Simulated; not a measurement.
# Zn: the effect of functional

Zn:

```
Zn
1.0
     2.61549    0.00000    0.00000
    -1.30775    2.26509    0.00000
     0.00000    0.00000    4.86462
Zn
2
Direct
  0.66667 0.33333 0.75000
  0.33333 0.66667 0.25000
```

The cell isn't the ideal one: volume scaled by 0.94.

Alike in all runs:

- Program: an electronic-structure code
- Task: single point
- Potentials or basis: all-electron LAPW, scalar-relativistic
- Basis error allowed: 0.001 eV/atom
- k mesh: 11 × 11 × 6
- Occupations: fermi-dirac, width 0.05 eV
- Spin: no spin polarisation

| functional | cutoff | pressure (GPa) |
| --- | --- | --- |
| LDA | 278 eV (chosen from the basis error) | -5.1 |
| PBEsol | 277 eV (chosen from the basis error) | ? |
| r2SCAN | 277 eV (chosen from the basis error) | 0.1 |

Problem. What does the run with functional PBEsol give?

Solution. Pressure -1.1 GPa.

Timing: 3 timed runs behind this (inputs of 2 atoms) took 24 to 28 s of wall time each, on one thread of Intel Xeon at 2.5 GHz (Skylake/Cascade Lake). The hosts were shared with other jobs. The program was a development build.
